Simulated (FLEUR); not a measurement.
## FeO (Wuestite): equation of state with LDA

FeO (Wuestite):

```
Fe O
1.0
     0.00000    2.15540    2.15540
     2.15540    0.00000    2.15540
     2.15540    2.15540    0.00000
Fe O
1 1
Direct
  0.00000 0.00000 0.00000
  0.50000 0.50000 0.50000
```

```json
{
  "Program": "FLEUR MaX-R8.1 (later development tree)",
  "Task": "equation of state",
  "Functional": "LDA",
  "Potentials or basis": "all-electron",
  "Basis": "FLAPW",
  "Kmax": "4.73 1/bohr",
  "k mesh": "11 × 11 × 11",
  "Occupations": "fermi-dirac, width 0.05 eV",
  "Spin": "collinear spin, program default start"
}
```

The equilibrium volume is 9.20 Å³/atom (rough: see the caveat) and the bulk modulus is 221 GPa (rough).

Energy against volume, from the lowest point:
```csv
volume (Å³/atom),energy (meV/atom)
9.413,0.00
9.613,8.57
10.013,39.65
10.414,86.23
10.614,114.37
```

Caveat: the minimum lies near or beyond the end of the volumes run.
